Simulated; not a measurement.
## PbI2, one cell by several methods

```
Pb I
1.0
     4.55700    0.00000    0.00000
    -2.27850    3.94648    0.00000
     0.00000    0.00000   13.95800
Pb I
2 4
Cartesian
  0.0000 2.6310 0.0000
  2.2785 1.3155 6.9790
  0.0000 2.6310 5.1226
  2.2785 1.3155 12.1016
  0.0000 0.0000 8.8354
  0.0000 0.0000 1.8564
```

Atom numbers follow the list: Pb1, Pb2, I3, I4, I5, I6.

The cell is COD entry 9009140, as deposited and not checked against the literature; nothing was relaxed.

No spin–orbit coupling, which matters for the heavy atoms here.

All numbers are computed: DFT, PBE, PAW with the program's default frozen-core files, scalar-relativistic; DFT, PBE, all-electron LAPW, scalar-relativistic.

For PAW: a Γ-centred 6×6×2 k mesh, Fermi–Dirac smearing of 0.02 eV, cutoff 420 eV, no spin polarisation. LAPW targets a basis error of 0.5 meV/atom. The runs share mesh, smearing and spin set-up. Plane-wave (PAW) pressures include the program's estimate of the Pulay term.

Stress and pressure are positive in compression.

Levels count from the top of the valence band.

PAW results:

```json
{"quantity": "pressure (GPa)", "PAW": "1.72"}
{"quantity": "stress xx (GPa)", "PAW": "1.68"}
{"quantity": "stress zz (GPa)", "PAW": "1.78"}
{"quantity": "force on I3, z (eV/Å)", "PAW": "-0.132"}
{"quantity": "force on I5, z (eV/Å)", "PAW": "0.132"}
{"quantity": "band gap (eV)", "PAW": "2.211"}
{"quantity": "highest filled level at A (eV)", "PAW": "-0.289"}
{"quantity": "lowest empty level at A (eV)", "PAW": "2.320"}
{"quantity": "highest filled level at Γ (eV)", "PAW": "0.000"}
{"quantity": "lowest empty level at Γ (eV)", "PAW": "2.211"}
{"quantity": "highest filled level at M (eV)", "PAW": "-0.668"}
{"quantity": "lowest empty level at M (eV)", "PAW": "2.850"}
```

Q: What does all-electron LAPW give for the same quantities?

A: 
```
                      quantity    LAPW
                pressure (GPa)    1.72
               stress xx (GPa)    1.69
               stress zz (GPa)    1.79
         force on I3, z (eV/Å)  -0.132
         force on I5, z (eV/Å)   0.133
                 band gap (eV)   2.211
highest filled level at A (eV)  -0.289
  lowest empty level at A (eV)   2.319
highest filled level at Γ (eV)   0.000
  lowest empty level at Γ (eV)   2.211
highest filled level at M (eV)  -0.669
  lowest empty level at M (eV)   2.849
```

Timing: of two timed runs behind this (inputs of 6 atoms), the shorter took 38 s of wall time and the longer 76 s, on 2 threads (processor not recorded). The program was a development build.
